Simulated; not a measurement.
SnS (started from an entry of an open crystallographic database) at its r2SCAN+rVV10 geometry, run in a PAW code at 4 levels of theory. Calculated for a static, non-magnetic cell.

The PBE+SOC input:
```yaml
crystal:
  lattice:
    - [0.0, 2.888428336, 2.888428336]
    - [2.888428336, 0.0, 2.888428336]
    - [2.888428336, 2.888428336, 0.0]
  atoms:
    - { symbol: Sn, position: [0.5, 0.5, 0.5] }
    - { symbol: S, position: [0.0, 0.0, 0.0] }
kpoints:
  mp_grid: { grid: [8, 8, 8] }
  band_path:
    path:
      - [0.0, 0.0, 0.0]
      - [0.5, 0.0, 0.5]
      - [0.625, 0.25, 0.625]
      - [0.375, 0.375, 0.75]
      - [0.5, 0.5, 0.5]
      - [0.5, 0.25, 0.75]
      - [-0.061198, -0.053223, 0.47819]
      - [-0.0625, -0.0507, 0.477214]
      - [0.5, 0.475, 0.525]
    npoints: 1
hamiltonian:
  xc: pbe
scf:
  occupations: { method: fermi_dirac, width: 0.02 }
  n_extra_bands: 8
magnetization:
  noncollinear: true
  spin_orbit: true
output:
  forces: true
  stress: true
  eigenvalues: true
```

Main results, then, where recorded, the levels near the gap in eV from the Fermi energy (columns number the bands from 0), one row a point of the path (Γ, X, U, K, L, W, (-0.061, -0.053, 0.478), (-0.062, -0.051, 0.477), L–W (0.10)):
```
Crystal: 2 atoms, lattice volume = 48.196 Å³
Symmetry: 48 space group operations + 48 with time reversal
Magnetic group: BNS 225.117 (UNI 1619)
```
```
Basis set: ecut = 420 eV, 941 PW (Γ)
k-points: 29 of 512
SCF 1 converged in 7 iterations: F = -6929.227228 eV  dr2 = 7.34e-10
Free energy (F): -6929.227228 eV
Fermi energy:    9.112597 eV
--- Stress (GPa, compression-positive) ---
        1.955917       0.000000       0.000000
        0.000000       1.955917       0.000000
        0.000000       0.000000       1.955917
  P = ⅓ Tr σ = 1.9559 GPa (19.559 kbar)
```
```tsv
band_10	band_11	band_12	band_13	band_14	band_15	band_16	band_17	band_18	band_19	band_20	band_21	band_22	band_23	band_24	band_25
-14.387	-14.387	-5.046	-5.046	-3.032	-3.032	-2.868	-2.868	-2.868	-2.868	4.059	4.059	4.863	4.863	4.863	4.863
-12.899	-12.899	-6.228	-6.228	-6.115	-6.115	-4.391	-4.391	-4.259	-4.259	2.702	2.702	4.926	4.926	5.397	5.397
-12.905	-12.905	-7.403	-7.403	-5.798	-5.798	-3.852	-3.852	-2.871	-2.871	2.802	2.802	3.463	3.463	4.706	4.706
-12.905	-12.905	-7.403	-7.403	-5.798	-5.798	-3.852	-3.852	-2.871	-2.871	2.802	2.802	3.463	3.463	4.706	4.706
-13.253	-13.253	-8.602	-8.602	-2.724	-2.724	-2.678	-2.678	-0.315	-0.315	0.422	0.422	0.989	0.989	1.350	1.350
-12.864	-12.864	-7.257	-7.257	-5.462	-5.462	-5.385	-5.385	-1.345	-1.345	1.470	1.470	4.137	4.137	4.206	4.206
-13.242	-13.242	-8.560	-8.560	-2.961	-2.961	-2.742	-2.742	-0.167	-0.167	0.004	0.004	1.207	1.207	1.801	1.801
-13.241	-13.241	-8.561	-8.561	-2.956	-2.956	-2.745	-2.745	-0.168	-0.168	0.004	0.004	1.210	1.210	1.796	1.796
-13.244	-13.244	-8.583	-8.583	-2.843	-2.843	-2.734	-2.734	-0.203	-0.203	0.104	0.104	1.164	1.164	1.606	1.606
```

PBE+SOC gives an indirect gap of 0.171 eV, from k = (-0.061, -0.053, 0.478) to k = (-0.062, -0.051, 0.477); the least direct gap is 0.172 eV at k = (-0.061, -0.053, 0.478). Least and direct gap differ so little that the kind isn't settled.

r2SCAN. Against the first input these blocks differ (the band path and keys that only write files left aside):
```yaml
hamiltonian:
  xc: r2scan
scf:
  occupations: { method: fixed }
  n_extra_bands: 4
```
(magnetization left out)

```
Basis set: ecut = 500 eV, 1243 PW (Γ)
k-points: 29 of 512
SCF 1 converged in 6 iterations: F = -6945.240485 eV  dr2 = 9.06e-8
Free energy (F): -6945.240485 eV
Fermi energy:    8.992007 eV
--- Stress (GPa, compression-positive) ---
        0.931067       0.000000       0.000000
        0.000000       0.931067       0.000000
        0.000000       0.000000       0.931067
  P = ⅓ Tr σ = 0.9311 GPa (9.311 kbar)
```
```tsv
band_5	band_6	band_7	band_8	band_9	band_10	band_11	band_12
-15.036	-4.955	-3.097	-3.097	-3.097	4.954	4.954	4.954
-13.498	-6.445	-6.178	-4.525	-4.525	3.027	5.685	5.685
-13.508	-7.599	-6.007	-4.029	-2.895	3.170	3.742	5.142
-13.508	-7.599	-6.007	-4.029	-2.895	3.170	3.742	5.142
-13.874	-8.864	-2.856	-2.856	0.000	0.601	1.330	1.330
-13.465	-7.438	-5.627	-5.627	-1.359	1.730	4.563	4.563
-13.862	-8.820	-3.105	-2.898	0.079	0.203	1.408	1.968
-13.862	-8.821	-3.101	-2.901	0.078	0.203	1.413	1.962
-13.865	-8.844	-2.988	-2.892	0.123	0.238	1.390	1.733
```

r2SCAN gives an indirect gap of 0.08 eV, from L–W (0.10 of the way from L) to k = (-0.062, -0.051, 0.477); the least direct gap is 0.12 eV at L–W (0.10 of the way from L). The mean pressure is +0.93 GPa (compression positive), so r2SCAN would enlarge the cell's volume.

**Question.** Another run on the same cell gave
```
Basis set: ecut = 420 eV, 941 PW (Γ)
k-points: 16 of 216
SCF 1 stopped early in 3 iterations: F = -6927.106671 eV  dr2 = 1.21e-5
SCF 2 stopped early in 6 iterations: F = -6931.587673 eV  dr2 = 1.14e-6
hybrid outer 1: dexx = +4.535e-3 eV, tail = 3.77e-5 eV
SCF 3 converged in 4 iterations: F = -6931.587458 eV  dr2 = 5.58e-9
hybrid outer 2: dexx = +2.577e-7 eV, tail = 1.54e-8 eV, Δε = 3.80e-3 eV
Free energy (F): -6931.587458 eV
Fermi energy:    8.959151 eV
--- Stress (GPa, compression-positive) ---
        0.475232       0.000000       0.000000
        0.000000       0.475232       0.000000
        0.000000       0.000000       0.475232
  P = ⅓ Tr σ = 0.4752 GPa (4.752 kbar)
```
```tsv
band_5	band_6	band_7	band_8	band_9	band_10	band_11	band_12
-16.112	-5.462	-3.419	-3.419	-3.419	5.344	5.344	5.344
-14.484	-7.055	-6.696	-4.957	-4.957	3.076	6.064	6.064
-14.493	-8.239	-6.578	-4.426	-3.191	3.340	4.057	5.442
-14.493	-8.239	-6.578	-4.426	-3.191	3.340	4.057	5.442
-14.876	-9.614	-3.192	-3.192	0.000	0.516	1.538	1.538
-14.448	-8.057	-6.163	-6.163	-1.570	1.922	4.800	4.800
-14.864	-9.566	-3.454	-3.236	0.009	0.216	1.620	2.159
-14.864	-9.568	-3.450	-3.239	0.009	0.216	1.624	2.152
-14.867	-9.592	-3.331	-3.230	0.130	0.174	1.601	1.919
```
Which level of theory and mesh gave it?

**Answer.** It is HSE06, judged by the exchange loop and the size of the gap (a near hybrid could fit too), on 6×6×6; the blocks that differ from the first input, but for the band path:
```yaml
kpoints:
  mp_grid: { grid: [6, 6, 6] }
hamiltonian:
  xc: hse06
scf:
  occupations: { method: fixed }
  n_extra_bands: 4
```
(magnetization left out)
The HSE06 gap is direct at L–W (0.10 of the way from L): 0.04 eV. (So small a gap could close between the points sampled.) The mean stress, +0.5 GPa, is small, and the program warns that its thresholds are loose for a hybrid's stress.

**Question.** In the first input these blocks are replaced (the band path and keys that only write files left aside):
```yaml
kpoints:
  mp_grid: { grid: [6, 6, 6] }
hamiltonian:
  xc: r2scan0
scf:
  occupations: { method: fixed }
  n_extra_bands: 4
```
(magnetization left out)
What comes out?

**Answer.**
```
Basis set: ecut = 500 eV, 1243 PW (Γ)
k-points: 16 of 216
SCF 1 stopped early in 4 iterations: F = -6945.253074 eV  dr2 = 1.62e-5
SCF 2 stopped early in 6 iterations: F = -6944.725020 eV  dr2 = 1.60e-6
hybrid outer 1: dexx = +4.768e-3 eV, tail = 2.68e-5 eV
SCF 3 converged in 4 iterations: F = -6944.724888 eV  dr2 = 5.07e-9
hybrid outer 2: dexx = +3.477e-7 eV, tail = 1.54e-8 eV, Δε = 1.74e-3 eV
Free energy (F): -6944.724888 eV
Fermi energy:    8.981292 eV
--- Stress (GPa, compression-positive) ---
        0.231847       0.000000       0.000000
        0.000000       0.231847       0.000000
        0.000000       0.000000       0.231847
  P = ⅓ Tr σ = 0.2318 GPa (2.318 kbar)
```
```tsv
band_5	band_6	band_7	band_8	band_9	band_10	band_11	band_12
-17.032	-5.927	-4.001	-4.001	-4.001	5.848	5.848	5.848
-15.354	-7.712	-7.298	-5.575	-5.575	3.568	6.642	6.642
-15.364	-8.923	-7.234	-5.011	-3.663	3.820	4.493	6.044
-15.364	-8.923	-7.234	-5.011	-3.663	3.820	4.493	6.044
-15.763	-10.332	-3.723	-3.723	0.000	0.664	1.842	1.842
-15.318	-8.728	-6.800	-6.800	-1.993	2.281	5.351	5.351
-15.750	-10.283	-4.002	-3.766	0.014	0.299	1.926	2.542
-15.749	-10.285	-3.998	-3.769	0.014	0.298	1.930	2.535
-15.753	-10.310	-3.872	-3.760	0.177	0.231	1.906	2.277
```
r2SCAN0 gives a direct gap of 0.05 eV at L–W (0.10 of the way from L). (So small a gap could close between the points sampled.) The mean stress, +0.2 GPa, is small, and the program warns that its thresholds are loose for a hybrid's stress.

The hybrids run on coarser meshes, which limits their stresses and small splittings of levels.

Totals of different functionals, or with and without spin-orbit coupling, can't be compared.

Only the levels marked +SOC include spin-orbit coupling.

The meshes of the hybrids are coarse, so their gaps aren't converged to the digits shown.

Small gaps with spin-orbit coupling can be splittings of inverted bands, not the fundamental gap; semilocal functionals often invert bands that the real crystal keeps in order.

Timing: 7 timed runs behind this (inputs of 2 atoms) took 1.1 to 72 s of wall time each (median 4.4 s), on 2 threads (processor not recorded). Of these: PBE band structure, 1.1 s; r2SCAN single point, 2.1 s; r2SCAN+rVV10 relaxation, 9.5 s; HSE06 single point, 61 s; r2SCAN0 single point, 72 s. Launch command: `dft run input.yaml --threads 2 --pin off --max-ram 2211MiB --backend cpu --events-out ev --progress --plain --runs-dir out`. Each time covers all that its run computed. The program was a development build.
